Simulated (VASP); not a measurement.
# NiH: phonons with PBEsol+U

Crystal: NiH.

```xyz
2
Lattice="-0.0204 1.8176 1.8530 1.8337 -0.0037 1.8362 1.8437 1.8109 -0.0137" Properties=species:S:1:pos:R:3 pbc="T T T"
Ni    0.0000    0.0000    0.0000
H     1.8285    1.8124    1.8377
```

The cell comes from a database or a generator and needn't be the stable form of this composition.

The cell isn't the ideal one: cell strained at random at fixed volume.

```yaml
Program: VASP 6.6.1
Task: phonons
Functional: PBEsol
Potentials_or_basis: VASP PAW PBE potentials, release 64 (Ni, H)
Cutoff: 600 eV
k_mesh: 9 × 9 × 9
Occupations: gaussian, width 0.01 eV
Spin: collinear spin, ferromagnetic start
Starting_moments: "[1.0, 0.0] μB"
Hubbard_terms: Ni d U = 8 eV, J = 1.0 eV
LDAUTYPE: 1
Hund's_J: 1
Further_INCAR_settings: ALGO = Normal; EDIFF = 1e-08; IBRION = 6; POTIM = 0.015; NSW = 1
```

The relaxed volume is 5.42 Å³/atom and the relaxed cell is a = 2.485 Å, b = 2.485 Å, c = 2.483 Å, α = 60.04°, β = 60.04°, γ = 59.95°. The space group after relaxing (to 0.05 Å) is Fm-3m (No. 225). The net moment is 0.00 μB per cell and the valence electrons inside the program's atomic spheres are Ni 10.01; H 0.55. The highest phonon frequency at Γ, LO-TO splitting left out is 753 cm⁻¹.

The path:
```tsv
step	energy change (eV)	largest force (eV/Å)	pressure (GPa)	volume (Å³)
1	0.0000	0.0000	-24.01	12.43
2	-0.1353	0.0000	0.40	10.83
3	-0.1353	0.0000	0.10	10.84
4	-0.1361	0.0000	0.09	10.84
5	-0.1367	0.0000	0.11	10.84
6	-0.1367	0.0000	0.11	10.84
7	-0.1367	0.0000	-0.07	10.85
8	-0.1367	0.0000	-0.17	10.85
9	-0.1368	0.0000	0.02	10.84
```

Final structure:
```
Ni H
1.0
    -0.00046    1.75589    1.75894
     1.75535   -0.00019    1.75867
     1.75540    1.75573   -0.00028
Ni H
1 1
Direct
  0.00000 0.00000 0.00000
  0.50000 0.50000 0.50000
```

Phonon frequencies in cm⁻¹ (negative: imaginary):
```csv
q point,frequencies
"(0.000, 0.000, 0.000)",0 0 0 735 751 753
```

Eigenvalues of the final occupation matrices:
```tsv
site	spin	trace	eigenvalues
site 1 d	1	4.52	0.88 0.88 0.92 0.92 0.92
site 1 d	2	4.52	0.88 0.88 0.92 0.92 0.92
```

Wall time 13 min on 1 thread of Intel(R) Xeon(R) Platinum 8488C (Sapphire Rapids), with other jobs on the host, peak memory 0.3 GiB.

Caveat: the first step relaxes the cell, so the strain put on the starting cell is gone in the result; the PAW data sets were made with another functional, which shifts forces and pressure a little; the U is typed as a test and isn't derived for this compound. The state reached can hang on the start; a lower one may exist.
